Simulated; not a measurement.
RuSi: enthalpy against pressure

RuSi, Pm-3m, a = 2.913 Å. The structure is a Materials Project entry; whether it is the stable form wasn't checked. The program: r2SCAN, PAW, 500 eV, Γ-centred 14×14×14 mesh on 2 atoms, Gaussian smearing 0.10 eV; no spin polarisation. Cell and atoms are relaxed at each pressure, and no other structure is tried, so the rows at high pressure may lie past a change of phase. y is the enthalpy over the state at zero pressure; there V0 = 12.360 Å³/atom. The pressures are the targets, met within 0.06 GPa.

| P (GPa) | y (eV/atom) |
| --- | --- |
| -2.0 | -0.1548 |
| 0.0 | 0.0000 |
| 2.0 | 0.1537 |
| 5.0 | ? |
| 10.0 | 0.7585 |
| 20.0 | 1.4943 |
| 40.0 | 2.9092 |

Problem. Fit y = c1 P + c2 P² + c3 P³ to the other rows, say what c1 and c2 mean, and predict the missing value.

Solution. Least squares on the rows shown. y = 0.077098 P − 0.00012922 P² + 5.0055×10⁻⁷ P³. Since dH/dP = V, c1 is V0: 0.077098 eV/GPa × 160.2 = 12.351 Å³ against 12.360; c2 = −V0/(2B0) gives B0 = 298 GPa, where a Birch–Murnaghan fit to the volumes of the same runs (not shown) gives 282 GPa: a cubic over this range folds the higher terms into c2. At P = 5.0 the fit asked for gives 0.3823 eV/atom. The run gave 0.3824 eV/atom, so the fit is 0.0001 eV/atom too low, a small miss on the scale of the series.

Time and hardware: 7 of the runs behind this (inputs of 2 atoms) took 14 to 43 s of wall time each (median 38 s), on one thread of Intel Xeon Platinum 8488C (Sapphire Rapids), where recorded. For example: r2SCAN cell relaxation, 14 s. Some hosts were shared with other jobs. The program was a development build.
